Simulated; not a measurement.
## Pressure against volume: SnPt

```cif
data_structure
_symmetry_space_group_name_H-M 'P 1'
_symmetry_Int_Tables_number 1
_cell_length_a 4.1014
_cell_length_b 4.1014
_cell_length_c 5.4405
_cell_angle_alpha 90.000
_cell_angle_beta 90.000
_cell_angle_gamma 120.000
_cell_volume 79.26
loop_
_atom_site_label
_atom_site_type_symbol
_atom_site_fract_x
_atom_site_fract_y
_atom_site_fract_z
_atom_site_occupancy
Sn1 Sn 0.33333 0.66667 0.25000 1
Sn2 Sn 0.66667 0.33333 0.75000 1
Pt1 Pt 0.00000 0.00000 0.00000 1
Pt2 Pt 0.00000 0.00000 0.50000 1
```

The runs use the primitive cell with vectors (4.101, 0.000, 0.000), (-2.051, 3.552, 0.000), (0.000, 0.000, 5.441) Å, to which the k mesh refers.

The cell is COD entry 1537667, as deposited and not checked against the literature; nothing was relaxed.

Spin–orbit coupling is left out, though it moves levels of the heavy atoms by tenths of an eV or more.

All numbers are computed: DFT, PBEsol, all-electron LAPW, scalar-relativistic; DFT, PBEsol, PAW with the program's default frozen-core files, scalar-relativistic.

For LAPW: a Γ-centred 9×9×6 k mesh, Fermi–Dirac smearing of 0.08 eV, basis error target 0.5 meV/atom, no spin polarisation. PAW takes a cutoff of 420 eV at this cell (files made with PBE, cores remade for this functional). The runs share mesh, smearing and spin set-up. Plane-wave (PAW) pressures include the program's estimate of the Pulay term.

The cell above is scaled evenly, with fractional coordinates and shape held.

```tsv
V/V(cell)	V (Å³/atom)	P, LAPW (GPa)	P, PAW (GPa)	free energy over the lowest listed, PAW (meV/atom)
0.9400	18.625	13.03	13.07	53.1
0.9600	19.022	8.75	8.79	26.2
0.9800	19.418	4.97	5.00	9.2
0.9900	19.616	3.24	3.27	4.1
1.0000	19.814	1.62	1.64	1.1
1.0100	20.012	0.10	0.12	0.0
1.0200	20.210	-1.34	-1.32	0.8
1.0400	20.607	-3.95	-3.93	7.3
1.0600	21.003	-6.25	-6.24	20.0
```

Problem. What do Birch–Murnaghan fits to the pressures give?

Solution. LAPW: V0 = 20.03 Å³/atom, B0 = 149 GPa, B0′ = 5.2; PAW: V0 = 20.03 Å³/atom, B0 = 149 GPa, B0′ = 5.2.

PAW's V0 lies 0.01 % from the all-electron value and its B0 0.1 %. With shape and internal coordinates held, B0 is an upper bound to the relaxed modulus.

Time and hardware: 18 timed runs behind this (inputs of 4 atoms) took 4.8 s to 2 min of wall time each (median 43 s), on one thread of Arm Neoverse V1 or Intel Xeon 6975P-C (Granite Rapids). Launch command: `dft run input.yaml --threads 1 --pin off --max-ram 4096MiB --backend cpu --events-out ev --progress --plain --runs-dir out`. The hosts were shared, and the program was a development build.
